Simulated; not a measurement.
# CsAu under changes of volume

One of the cells (38.600 Å³/atom); the others are scaled copies at fixed shape and fractional positions:

```
CELL_PARAMETERS angstrom
4.25800 0.00000 0.00000
0.00000 4.25800 0.00000
0.00000 0.00000 4.25800
ATOMIC_POSITIONS crystal
Au 0.00000 0.00000 0.00000
Cs 0.50000 0.50000 0.50000
```

* Program: an electronic-structure code
* Functional: PBEsol
* Potentials or basis: all-electron LAPW, scalar-relativistic
* Cutoff: 123 eV (chosen from the basis error)
* Basis error allowed: 0.001 eV/atom
* k mesh: 6 × 6 × 6
* Occupations: fermi-dirac, width 0.05 eV
* Spin: no spin polarisation

```csv
volume (Å³/atom),energy over the lowest point (meV/atom),pressure (GPa),gap on the mesh (eV)
36.284,0.00,-0.1,0.80
37.056,1.11,-0.4,0.83
37.828,3.53,-0.6,0.86
38.600,7.09,-0.8,0.89
39.372,11.64,-1.0,0.92
40.144,17.07,-1.2,0.95
40.916,?,?,?
```

**Question.** What does the run at 40.916 Å³/atom give?

**Answer.** Energy over the lowest point 23.25 meV/atom; pressure -1.4 GPa; gap on the mesh 0.98 eV.

Worked out: A Birch-Murnaghan fit of order 3 (a polynomial in V^(-2/3)) to the other rows has its minimum at 36.08 Å³/atom, just outside them, with B0 = V·E''(V) = 15.0 GPa and B' = 5.2. It gives 23.25 meV/atom at 40.916 Å³/atom, against the run's 23.25, and -dE/dV = -1.4 GPa, against -1.4. A straight line through the other rows of the gap, of slope 1.48 eV per unit of ln V, extrapolates to 0.98 eV, against the run's 0.98.

Energies are extrapolated to zero smearing.

Caveats: spin-orbit coupling is left out, which moves the levels of the heavy elements.

A mesh can miss the band edges.

Timing: 7 timed runs behind this (PBEsol single point; inputs of 2 atoms) took 3.8 to 4.9 s of wall time each (median 4.3 s), on one thread of Intel Xeon 6975P-C (Granite Rapids). Launch command: `dft run input.yaml --threads 1 --pin off --max-ram 3072MiB --backend cpu --events-out ev --progress --plain --runs-dir out`. The hosts were shared with other jobs. The program was a development build.
